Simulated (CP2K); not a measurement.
# SiRu (Pm-3m) in CP2K: further runs

Runs on SiRu. Level: LDA. Tasks: single point, equation of state.

Program: CP2K 2026.2. These are calculated values, not measurements. Logs are shortened: lines on timing, memory, paths and dates and some standing lists are left out, and cuts for length are marked.

## (1) The structure

The structure is cubic, space group Pm-3m (No. 221). Conventional cell: a = 2.916 Å, b = 2.916 Å, c = 2.916 Å, α = 90.00°, β = 90.00°, γ = 90.00°. Around Ru (site symmetry m-3m) lie 8 Si at 2.53 Å. Si (site symmetry m-3m) has 8 Ru at 2.53 Å as nearest neighbours.

The cell comes from a database or a generator and needn't be the stable form of this composition.

## (2) Single point, LDA, 12.40 Å³/atom

siru_eos.inp reads:

```
&GLOBAL
  PROJECT siru_eos
  RUN_TYPE ENERGY_FORCE
  PRINT_LEVEL LOW
&END GLOBAL
&FORCE_EVAL
  METHOD QS
  STRESS_TENSOR ANALYTICAL
  &DFT
    BASIS_SET_FILE_NAME BASIS_MOLOPT_UZH
    POTENTIAL_FILE_NAME GTH_POTENTIALS
    &MGRID
      CUTOFF 450
      REL_CUTOFF 60
      NGRIDS 4
    &END MGRID
    &QS
      METHOD GPW
      EPS_DEFAULT 1.0E-10
    &END QS
    &KPOINTS
      SCHEME MONKHORST-PACK 9 9 9
      GAMMA_CENTERED T
      SYMMETRY T
      SYMMETRY_BACKEND SPGLIB
    &END KPOINTS
    &SCF
      SCF_GUESS ATOMIC
      EPS_SCF 1.0E-6
      MAX_SCF 100
      ADDED_MOS 13
      CHOLESKY OFF
      EPS_EIGVAL 1.0E-7
      &DIAGONALIZATION ON
        ALGORITHM STANDARD
      &END DIAGONALIZATION
      &MIXING ON
        METHOD BROYDEN_MIXING
        ALPHA 0.4
        BETA 1.5
        NBUFFER 8
      &END MIXING
      &SMEAR ON
        METHOD FERMI_DIRAC
        ELECTRONIC_TEMPERATURE [K] 1160.452
      &END SMEAR
    &END SCF
    &XC
      &XC_FUNCTIONAL
        &LDA_X
        &END LDA_X
        &LDA_C_PW
        &END LDA_C_PW
      &END XC_FUNCTIONAL
    &END XC
    &PRINT
      &KPOINTS ON
      &END KPOINTS
      &MULLIKEN ON
      &END MULLIKEN
      &MO ON
        ENERGIES T
        OCCUPATION_NUMBERS T
        &EACH
          QS_SCF 0
        &END EACH
        ADD_LAST NUMERIC
      &END MO
    &END PRINT
  &END DFT
  &SUBSYS
    &CELL
      A 2.9161240700 0.0000000000 0.0000000000
      B 0.0000000000 2.9161240700 0.0000000000
      C 0.0000000000 0.0000000000 2.9161240700
      PERIODIC XYZ
    &END CELL
    &COORD
      Ru  0.0000000000 0.0000000000 0.0000000000
      Si  1.4580620350 1.4580620350 1.4580620350
    &END COORD
    &KIND Ru
      BASIS_SET TZVP-MOLOPT-PBE-GTH-q16
      POTENTIAL GTH-PADE-q16
    &END KIND
    &KIND Si
      BASIS_SET TZVP-MOLOPT-PBE-GTH-q4
      POTENTIAL GTH-PADE-q4
    &END KIND
    &PRINT
      &ATOMIC_COORDINATES ON
      &END ATOMIC_COORDINATES
      &CELL ON
      &END CELL
    &END PRINT
  &END SUBSYS
  &PRINT
    &FORCES ON
    &END FORCES
    &STRESS_TENSOR ON
    &END STRESS_TENSOR
  &END PRINT
&END FORCE_EVAL
```

Potentials or basis: GTH_POTENTIALS Ru GTH-PADE-q16, Si GTH-PADE-q4; TZVP-MOLOPT-PBE-GTH basis.

The run is started by

```sh
OMP_NUM_THREADS=1 cp2k.psmp -i siru_eos.inp -o siru_eos.out
```

siru_eos.out:

```text

 CP2K| version string:                                       CP2K version 2026.2
 CP2K| Input file name                                              siru_eos.inp

 GLOBAL| Force Environment number                                              1
 GLOBAL| Basis set file name                                    BASIS_MOLOPT_UZH
 GLOBAL| Potential file name                                      GTH_POTENTIALS
 GLOBAL| MM Potential file name                                     MM_POTENTIAL
 GLOBAL| Coordinate file name                                      __STD_INPUT__
 GLOBAL| Method name                                                        CP2K
 GLOBAL| Project name                                                   siru_eos
 GLOBAL| Run type                                                   ENERGY_FORCE
 GLOBAL| FFT library                                                       FFTW3
[... 6 lines left out ...]
 GLOBAL| Total number of message passing processes                             1
 GLOBAL| Number of threads for this process                                    1
 GLOBAL| CPU model name                                                  UNKNOWN

 CELL| Volume [angstrom^3]:                                            24.798076
 CELL| Vector a [angstrom]:       2.916     0.000     0.000   |a| =     2.916124
 CELL| Vector b [angstrom]:       0.000     2.916     0.000   |b| =     2.916124
 CELL| Vector c [angstrom]:       0.000     0.000     2.916   |c| =     2.916124
 CELL| Angle (b,c), alpha [degree]:                                    90.000000
 CELL| Angle (a,c), beta  [degree]:                                    90.000000
 CELL| Angle (a,b), gamma [degree]:                                    90.000000
 CELL| Numerically orthorhombic:                                             YES
 CELL| Periodicity                                                           XYZ

 CELL_REF| Volume [angstrom^3]:                                        24.798076
 CELL_REF| Vector a [angstrom     2.916     0.000     0.000   |a| =     2.916124
 CELL_REF| Vector b [angstrom     0.000     2.916     0.000   |b| =     2.916124
 CELL_REF| Vector c [angstrom     0.000     0.000     2.916   |c| =     2.916124
 CELL_REF| Angle (b,c), alpha [degree]:                                90.000000
 CELL_REF| Angle (a,c), beta  [degree]:                                90.000000
 CELL_REF| Angle (a,b), gamma [degree]:                                90.000000
 CELL_REF| Numerically orthorhombic:                                         YES
 CELL_REF| Periodicity                                                       XYZ

[... 8 lines left out ...]
 TOTAL NUMBERS AND MAXIMUM NUMBERS

  Total number of            - Atomic kinds:                                   2
                             - Atoms:                                          2
                             - Shell sets:                                     2
                             - Shells:                                        18
                             - Primitive Cartesian functions:                 11
                             - Cartesian basis functions:                     59
                             - Spherical basis functions:                     52

  Maximum angular momentum of- Orbital basis functions:                        3
                             - Local part of the GTH pseudopotential:          2
                             - Non-local part of the GTH pseudopotential:      4

 MODULE QUICKSTEP: ATOMIC COORDINATES IN ANGSTROM

   Atom Kind Element         X             Y             Z       Z(eff)     Mass
      1    1 Ru   44      0.000000      0.000000      0.000000  16.0000 101.0700
      2    2 Si   14      1.458062      1.458062      1.458062   4.0000  28.0855

 SCF PARAMETERS         Density guess:                                    ATOMIC
                        --------------------------------------------------------
                        max_scf:                                             100
[... 7 lines left out ...]
                        --------------------------------------------------------
                        level_shift [a.u.]:                             0.000000
                        added MOs                                        13    0
                        --------------------------------------------------------
                        Mixing method:                            BROYDEN_MIXING
                                                charge density mixing in g-space
                        --------------------------------------------------------
                        Smear method:                                FERMI_DIRAC
                        Electronic temperature [K]:                       1160.5
                        Electronic temperature [a.u.]:                  3.67E-03
[... 33 lines left out ...]

 Number of orbital functions:                                                 52
 Number of independent orbital functions:                                     52

 SCF WAVEFUNCTION OPTIMIZATION

  Step     Update method      Time    Convergence         Total energy    Change
  ------------------------------------------------------------------------------
     1 NoMix/Diag. 0.40E+00    7.0     1.81196278       -99.4426138817 -9.94E+01
     2 Broy./Diag. 0.40E+00    5.0     0.08501660      -100.3664961532 -9.24E-01
     3 Broy./Diag. 0.40E+00    5.1     0.04530553       -99.2876713144  1.08E+00
     4 Broy./Diag. 0.40E+00    5.0     0.04269729       -98.8433666674  4.44E-01
     5 Broy./Diag. 0.40E+00    5.0     0.00682285       -98.8392106849  4.16E-03
     6 Broy./Diag. 0.40E+00    5.0     0.00441784       -98.8062563791  3.30E-02
     7 Broy./Diag. 0.40E+00    5.0     0.00025268       -98.7981543066  8.10E-03
     8 Broy./Diag. 0.40E+00    5.1     0.00041232       -98.7971958194  9.58E-04
     9 Broy./Diag. 0.40E+00    5.1     0.00001744       -98.7972941143 -9.83E-05
    10 Broy./Diag. 0.40E+00    5.1     0.00001550       -98.7973458975 -5.18E-05
    11 Broy./Diag. 0.40E+00    5.1     0.00000068       -98.7973498103 -3.91E-06

  *** SCF run converged in    11 steps ***

  Electronic density on regular grids:        -20.0000000006       -0.0000000006
  Core density on regular grids:               19.9999999986       -0.0000000014
  Total charge density on r-space grids:       -0.0000000020
  Total charge density g-space grids:          -0.0000000020

  Overlap energy of the core charge distribution:               0.00000000000093
  Self energy of the core charge distribution:               -178.20279869351964
  Core Hamiltonian energy:                                     42.51852008917164
  Hartree energy:                                              48.26889354539625
  Exchange-correlation energy:                                -11.38156575060474
  Electronic entropic energy:                                  -0.00039900089649
  Fermi energy:                                                 0.58359663675211

  Total energy:                                               -98.79734981028273
  Total energy (extrapolated to T->0):                        -98.79715030983448

 MO| EIGENVALUES AND OCCUPATION NUMBERS FOR K POINT 1
 MO|
 MO|  Index      Eigenvalue [a.u.]        Eigenvalue [eV]             Occupation
 MO|      1              -2.082124             -56.657471               2.000000
 MO|      2              -0.994097             -27.050747               2.000000
 MO|      3              -0.994063             -27.049823               2.000000
 MO|      4              -0.994063             -27.049823               2.000000
 MO|      5               0.304623               8.289209               2.000000
 MO|      6               0.322198               8.767447               2.000000
[... 15 lines left out ...]
 MO|     22               1.586354              43.166882               0.000000
 MO|     23               1.776536              48.341992               0.000000
 MO| Sum:                                                              16.797085
 MO| E(Fermi):            0.583597 a.u.         15.880472 eV
[... 354 lines left out ...]
 MO|      3              -0.986935             -26.855881               2.000000
 MO|      4              -0.985642             -26.820678               2.000000
 MO|      5               0.218020               5.932637               2.000000
 MO|      6               0.294556               8.015270               2.000000
[... 15 lines left out ...]
 MO|     22               1.608335              43.765019               0.000000
 MO|     23               1.718519              46.763284               0.000000
 MO| Sum:                                                              19.999856
 MO| E(Fermi):            0.583597 a.u.         15.880472 eV

 [... the levels of further k-points ...]

 !-----------------------------------------------------------------------------!
                     Mulliken Population Analysis

 #  Atom  Element  Kind  Atomic population                           Net charge
       1     Ru       1         16.547934                             -0.547934
       2     Si       2          3.452066                              0.547934
 # Total charge                             20.000000                 -0.000000

 !-----------------------------------------------------------------------------!

 ENERGY| Total FORCE_EVAL ( QS ) energy [hartree]            -98.797348209170153

 FORCES| Atomic forces [hartree/bohr]
 FORCES|   Atom     x               y               z               |f|
 FORCES|      1 -4.16581387E-09 -4.16640432E-09 -4.16508170E-09   7.21531951E-09
 FORCES|      2  1.05585846E-11  1.11554033E-11  9.84126932E-12   1.82421850E-11
 FORCES| Sum    -4.15525528E-09 -4.15524891E-09 -4.15524043E-09
 FORCES| Total atomic force                                       7.19710101E-09

 STRESS| Analytical stress tensor [bar]
 STRESS|                        x                   y                   z
 STRESS|      x       -5.53410906783E+04  -3.08660244561E-03  -3.08552429741E-03
 STRESS|      y       -3.08660244561E-03  -5.53410906782E+04  -3.08466391450E-03
 STRESS|      z       -3.08552429741E-03  -3.08466391450E-03  -5.53410906781E+04
 STRESS| 1/3 Trace                                            -5.53410906782E+04
 STRESS| Determinant                                          -1.69489634159E+14

 STRESS| Eigenvectors and eigenvalues of the analytical stress tensor [bar]
 STRESS|                        1                   2                   3
 STRESS| Eigenvalues  -5.53410968494E+04  -5.53410875937E+04  -5.53410875916E+04
 STRESS|      x           0.577390327892     -0.241104172052     -0.780057169363
 STRESS|      y           0.577378643945     -0.554941374593      0.598893957459
 STRESS|      z           0.577281829588      0.796183929117      0.181209382328
```

Wall time 71 s (1 thread of Arm Neoverse V1, shared host); peak memory 0.31 GiB.

Results:

| Quantity | Value |
| --- | --- |
| Free energy | -2688.4126 eV |
| Pressure | -5.5 GPa |
| Band gap on the k mesh | none (metal or under the smearing width) |
| Mulliken charges | Ru -0.55; Si +0.55 e |

Caveat: Mulliken charges move with the basis; the basis of atomic orbitals isn't converged, which shifts pressures, moduli and gaps.

## (3) Single point, LDA, 12.15 Å³/atom (volume scaled by 0.98)

Changes to siru_eos.inp since step 2:

```diff
@@ -11,2 +11,3 @@
     POTENTIAL_FILE_NAME GTH_POTENTIALS
+    WFN_RESTART_FILE_NAME previous-RESTART.kp
     &MGRID
@@ -27,3 +28,3 @@
     &SCF
-      SCF_GUESS ATOMIC
+      SCF_GUESS RESTART
       EPS_SCF 1.0E-6
@@ -72,5 +73,5 @@
     &CELL
-      A 2.9161240700 0.0000000000 0.0000000000
-      B 0.0000000000 2.9161240700 0.0000000000
-      C 0.0000000000 0.0000000000 2.9161240700
+      A 2.8965521778 0.0000000000 0.0000000000
+      B 0.0000000000 2.8965521778 0.0000000000
+      C 0.0000000000 0.0000000000 2.8965521778
       PERIODIC XYZ
@@ -79,3 +80,3 @@
       Ru  0.0000000000 0.0000000000 0.0000000000
-      Si  1.4580620350 1.4580620350 1.4580620350
+      Si  1.4482760889 1.4482760889 1.4482760889
     &END COORD
```

Potentials or basis: GTH_POTENTIALS Ru GTH-PADE-q16, Si GTH-PADE-q4; TZVP-MOLOPT-PBE-GTH basis.

The run is started by

```sh
OMP_NUM_THREADS=1 cp2k.psmp -i siru_eos.inp -o siru_eos.out
```

Wall time 76 s (1 thread of Arm Neoverse V1, shared host); peak memory 0.31 GiB.

Results (log left out):

```yaml
Free_energy: -2688.4209 eV
Pressure: 0.3 GPa
Band_gap_on_the_k_mesh: none (metal or under the smearing width)
Mulliken_charges: Ru -0.54; Si +0.54 e
```

Caveat: Mulliken charges move with the basis; the basis of atomic orbitals isn't converged, which shifts pressures, moduli and gaps.

## (4) Single point, LDA, 12.65 Å³/atom (volume scaled by 1.02)

Changes to siru_eos.inp since step 3:

```diff
@@ -73,5 +73,5 @@
     &CELL
-      A 2.8965521778 0.0000000000 0.0000000000
-      B 0.0000000000 2.8965521778 0.0000000000
-      C 0.0000000000 0.0000000000 2.8965521778
+      A 2.9354367128 0.0000000000 0.0000000000
+      B 0.0000000000 2.9354367128 0.0000000000
+      C 0.0000000000 0.0000000000 2.9354367128
       PERIODIC XYZ
@@ -80,3 +80,3 @@
       Ru  0.0000000000 0.0000000000 0.0000000000
-      Si  1.4482760889 1.4482760889 1.4482760889
+      Si  1.4677183564 1.4677183564 1.4677183564
     &END COORD
```

The run is started by

```sh
OMP_NUM_THREADS=1 cp2k.psmp -i siru_eos.inp -o siru_eos.out
```

Run time: 60 s. Hardware: 1 thread of Arm Neoverse V1, shared host; peak memory 0.3 GiB.

It converged, with:

```
Free energy            : -2688.3873 eV
Pressure               : -10.7 GPa
Band gap on the k mesh : none (metal or under the smearing width)
Mulliken charges       : Ru -0.55; Si +0.55 e
```

Caveat: Mulliken charges move with the basis; the basis of atomic orbitals isn't converged, which shifts pressures, moduli and gaps.

## (5) Single point, LDA, 11.90 Å³/atom (volume scaled by 0.96)

Changes to siru_eos.inp since step 4:

```diff
@@ -73,5 +73,5 @@
     &CELL
-      A 2.9354367128 0.0000000000 0.0000000000
-      B 0.0000000000 2.9354367128 0.0000000000
-      C 0.0000000000 0.0000000000 2.9354367128
+      A 2.8767121567 0.0000000000 0.0000000000
+      B 0.0000000000 2.8767121567 0.0000000000
+      C 0.0000000000 0.0000000000 2.8767121567
       PERIODIC XYZ
@@ -80,3 +80,3 @@
       Ru  0.0000000000 0.0000000000 0.0000000000
-      Si  1.4677183564 1.4677183564 1.4677183564
+      Si  1.4383560784 1.4383560784 1.4383560784
     &END COORD
```

The run is started by

```sh
OMP_NUM_THREADS=1 cp2k.psmp -i siru_eos.inp -o siru_eos.out
```

It took 77 s on 1 thread of Arm Neoverse V1, shared host; peak memory 0.31 GiB.

Results (log left out):

```yaml
Free_energy: -2688.4102 eV
Pressure: 6.7 GPa
Band_gap_on_the_k_mesh: none (metal or under the smearing width)
Mulliken_charges: Ru -0.53; Si +0.53 e
```

Caveat: Mulliken charges move with the basis; the basis of atomic orbitals isn't converged, which shifts pressures, moduli and gaps.

## (6) Single point, LDA, 12.89 Å³/atom (volume scaled by 1.04)

Changes to siru_eos.inp since step 5:

```diff
@@ -73,5 +73,5 @@
     &CELL
-      A 2.8767121567 0.0000000000 0.0000000000
-      B 0.0000000000 2.8767121567 0.0000000000
-      C 0.0000000000 0.0000000000 2.8767121567
+      A 2.9544985242 0.0000000000 0.0000000000
+      B 0.0000000000 2.9544985242 0.0000000000
+      C 0.0000000000 0.0000000000 2.9544985242
       PERIODIC XYZ
@@ -80,3 +80,3 @@
       Ru  0.0000000000 0.0000000000 0.0000000000
-      Si  1.4383560784 1.4383560784 1.4383560784
+      Si  1.4772492621 1.4772492621 1.4772492621
     &END COORD
```

Potentials or basis: GTH_POTENTIALS Ru GTH-PADE-q16, Si GTH-PADE-q4; TZVP-MOLOPT-PBE-GTH basis.

The run is started by

```sh
OMP_NUM_THREADS=1 cp2k.psmp -i siru_eos.inp -o siru_eos.out
```

Wall time 68 s (1 thread of Arm Neoverse V1, shared host); peak memory 0.3 GiB.

It converged, with:

```
Free energy            : -2688.3469 eV
Pressure               : -15.3 GPa
Band gap on the k mesh : none (metal or under the smearing width)
Mulliken charges       : Ru -0.56; Si +0.56 e
```

Caveat: Mulliken charges move with the basis; the basis of atomic orbitals isn't converged, which shifts pressures, moduli and gaps.

## (7) Single point, LDA, 11.66 Å³/atom (volume scaled by 0.94)

Changes to siru_eos.inp since step 6:

```diff
@@ -73,5 +73,5 @@
     &CELL
-      A 2.9544985242 0.0000000000 0.0000000000
-      B 0.0000000000 2.9544985242 0.0000000000
-      C 0.0000000000 0.0000000000 2.9544985242
+      A 2.8565946303 0.0000000000 0.0000000000
+      B 0.0000000000 2.8565946303 0.0000000000
+      C 0.0000000000 0.0000000000 2.8565946303
       PERIODIC XYZ
@@ -80,3 +80,3 @@
       Ru  0.0000000000 0.0000000000 0.0000000000
-      Si  1.4772492621 1.4772492621 1.4772492621
+      Si  1.4282973152 1.4282973152 1.4282973152
     &END COORD
```

The run is started by

```sh
OMP_NUM_THREADS=1 cp2k.psmp -i siru_eos.inp -o siru_eos.out
```

It took 79 s on 1 thread of Arm Neoverse V1, shared host; peak memory 0.31 GiB.

It converged, with:

```
Free energy            : -2688.3784 eV
Pressure               : 14.0 GPa
Band gap on the k mesh : none (metal or under the smearing width)
Mulliken charges       : Ru -0.52; Si +0.52 e
```

Caveat: Mulliken charges move with the basis; the basis of atomic orbitals isn't converged, which shifts pressures, moduli and gaps.

## (8) Single point, LDA, 13.14 Å³/atom (volume scaled by 1.06)

Changes to siru_eos.inp since step 7:

```diff
@@ -73,5 +73,5 @@
     &CELL
-      A 2.8565946303 0.0000000000 0.0000000000
-      B 0.0000000000 2.8565946303 0.0000000000
-      C 0.0000000000 0.0000000000 2.8565946303
+      A 2.9733174935 0.0000000000 0.0000000000
+      B 0.0000000000 2.9733174935 0.0000000000
+      C 0.0000000000 0.0000000000 2.9733174935
       PERIODIC XYZ
@@ -80,3 +80,3 @@
       Ru  0.0000000000 0.0000000000 0.0000000000
-      Si  1.4282973152 1.4282973152 1.4282973152
+      Si  1.4866587468 1.4866587468 1.4866587468
     &END COORD
```

The run is started by

```sh
OMP_NUM_THREADS=1 cp2k.psmp -i siru_eos.inp -o siru_eos.out
```

It took 66 s on 1 thread of Arm Neoverse V1, shared host; peak memory 0.3 GiB.

It converged, with:

| Property | Result |
| --- | --- |
| Free energy | -2688.2931 eV |
| Pressure | -19.4 GPa |
| Band gap on the k mesh | none (metal or under the smearing width) |
| Mulliken charges | Ru -0.56; Si +0.56 e |

Caveat: Mulliken charges move with the basis; the basis of atomic orbitals isn't converged, which shifts pressures, moduli and gaps.

## (9) Equation of state, LDA

Potentials or basis: GTH_POTENTIALS Ru GTH-PADE-q16, Si GTH-PADE-q4; TZVP-MOLOPT-PBE-GTH basis.

No new run: the results of the series are fitted here.

Results:

* Equilibrium volume: 12.16 Å³/atom
* Bulk modulus: 299 GPa
* Pressure derivative of the bulk modulus: 4.6

Energy against volume, from the lowest point:
```csv
volume (Å³/atom),energy (meV/atom)
11.655,21.23
11.903,5.32
12.151,0.00
12.399,4.16
12.647,16.81
12.895,36.99
13.143,63.87
```

Caveat: the basis of atomic orbitals isn't converged, which shifts pressures, moduli and gaps.
